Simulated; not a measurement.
Runs of the program on W. The structure is cubic, space group Im-3m (No. 229). Conventional cell: a = 3.165 Å, b = 3.165 Å, c = 3.165 Å, α = 90.00°, β = 90.00°, γ = 90.00°. W (site symmetry m-3m) has 8 W at 2.74 Å as nearest neighbours.

| task | level | spin | U | k mesh | cutoff (eV) | smearing | other functionals evaluated on the density | start of the occupations | double counting | hubbard projectors | basis error allowed | gap on the mesh (eV) | pressure (GPa) | moment (μB) | V0 of scaled cells (Å³/atom) | B0 (GPa) |
| --- | --- | --- | --- | --- | --- | --- | --- | --- | --- | --- | --- | --- | --- | --- | --- | --- |
| equation of state | B88-PBE | off | - | 12 × 12 × 12 | - | cold 0.01 eV | - | - | - | - | 0.002 eV/atom | - | - | - | 16.13 | (b) |
| single point | RPBE | collinear, random start | - | 12 × 12 × 12 | 309 | cold 0.025 eV | revPBE, BLYP, LDA | - | - | - | 0.0005 eV/atom | none | (a) | 0.00 | - | - |
| equation of state | r2SCAN+U | collinear, ferromagnetic start | W d U = 1 eV | 12 × 12 × 12 | - | gaussian 0.05 eV | - | auto | fll | ortho-atomic | 0.001 eV/atom | - | - | - | 15.96 | 312 |
| elastic constants | PBEsol+D3(BJ) | collinear, random start | - | 9 × 9 × 9 | 310 | fermi-dirac 0.15 eV | - | - | - | - | 0.001 eV/atom | none | -11.0 | 0.00 | - | - |

Alike in all rows: potentials or basis all-electron LAPW, scalar-relativistic; cell as given.

**Question.** Estimate the missing entries.

**Answer.** (a) 10.2; (b) 288.

Caveats: the starting moments weren't kept (some runs); U is the effective U less J, on atomic orbitals that reach past the spheres (some runs); the U is typed as a test and isn't derived for this compound (some runs); the cell is more than 3 GPa from zero pressure, which shifts response properties (some runs); the program listed the state as in doubt (some runs); the k mesh is thin for a metal, which can move the energy by tens of meV per atom (some runs); elastic constants of metals need much finer meshes, so these are rough (some runs).

A k mesh can miss the band edges, and the runs leave out spin-orbit coupling on W.

A gap of «none» marks a metal or a gap under the smearing width.

Runs at the PBE level aren't shown here.

Wall time of the runs: RPBE single point, 15 s; B88-PBE equation of state, 29 s; PBEsol+D3(BJ) elastic-constant run, 48 s; r2SCAN+U equation of state, 3.2 min. They ran on one thread of Intel Xeon 6975P-C (Granite Rapids). This isn't a like-for-like benchmark. The hosts were shared, so the times are rough. The program was a development build.
